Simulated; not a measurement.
A run of the program is set up as follows.

Contents of input.yaml:

```yaml
crystal:
  lattice:
    - [0.0, 3.2125, 3.2125]
    - [3.2125, 0.0, 3.2125]
    - [3.2125, 3.2125, 0.0]
  atoms:
    - { symbol: Pt, position: [0.0, 0.0, 0.0] }
    - { symbol: Sn, position: [0.75, 0.75, 0.75] }
    - { symbol: Sn, position: [0.25, 0.25, 0.25] }
hamiltonian:
  xc: lda
  pseudopotentials: { kind: paw }
kpoints:
  mp_grid: { grid: [7, 7, 7] }
scf:
  occupations: { method: fermi_dirac, width: 0.05 }
output:
  forces: true
  stress: true
  eigenvalues: true
relax:
  f_tol: 0.01
  max_steps: 40
  cell: { stress_tol: 0.05 }
```

Potentials or basis: built-in PAW.

The run is started by

```bash
$ dft run input.yaml --threads 2 --pin off --max-ram 5632MiB --backend cpu --events-out ev --progress --plain --runs-dir out
```

**Question.** Predict the band gap on the k mesh.

**Answer.** None (metal or under the smearing width).

**Question.** Estimate the relaxed volume.

**Answer.** 21.93 Å³/atom.

**Question.** Estimate the relaxed cell.

**Answer.** a = 4.532 Å, b = 4.532 Å, c = 4.532 Å, α = 60.00°, β = 60.00°, γ = 60.00°.

The path:
| step | energy change (eV) | largest force (eV/Å) | volume (Å³) |
| --- | --- | --- | --- |
| 1 | 0.0000 | 0.0000 | 66.31 |
| 2 | -0.0017 | 0.0000 | 65.80 |
| 3 | -0.0015 | 0.0000 | 65.80 |

Caveat: the plane-wave basis is chosen anew once the cell has moved, so the energies of steps on either side of that aren't comparable; the PAW data sets come from PBE, with cores solved anew for the run's functional, which leaves a small shift of forces and pressure. Zero-point motion and thermal expansion aren't in these numbers.
